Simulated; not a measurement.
# Al: equation of state with RPBE+D4

Crystal: Al.

```
CELL_PARAMETERS angstrom
0.00000 2.02481 2.02481
2.02481 0.00000 2.02481
2.02481 2.02481 0.00000
ATOMIC_POSITIONS crystal
Al 0.00000 0.00000 0.00000
```

```yaml
Program: an electronic-structure code
Task: equation of state
Functional: RPBE
Dispersion: D4
Potentials_or_basis: built-in PAW
Cutoff: 420 eV
Density_cutoff: 1680 eV
k_mesh: 11 × 11 × 11
Occupations: fermi-dirac, width 0.05 eV
Spin: no spin polarisation
```

The equilibrium volume is 15.61 Å³/atom (rough: see the caveat). The bulk modulus is 91 GPa (rough).

Energy against volume, from the lowest point:
| volume (Å³/atom) | energy (meV/atom) |
| --- | --- |
| 15.607 | 0.00 |
| 15.939 | 1.94 |
| 16.271 | 7.47 |
| 16.603 | 16.20 |
| 16.935 | 27.82 |
| 17.267 | 41.98 |
| 17.599 | 58.42 |

All runs of the series together: 3.7 s on 2 threads of AMD EPYC 7R43 64-Core Processor (Zen 3) (shared host).

Caveat: the potentials were made for another functional, which shifts forces and pressure; the minimum lies near or beyond the end of the volumes run.
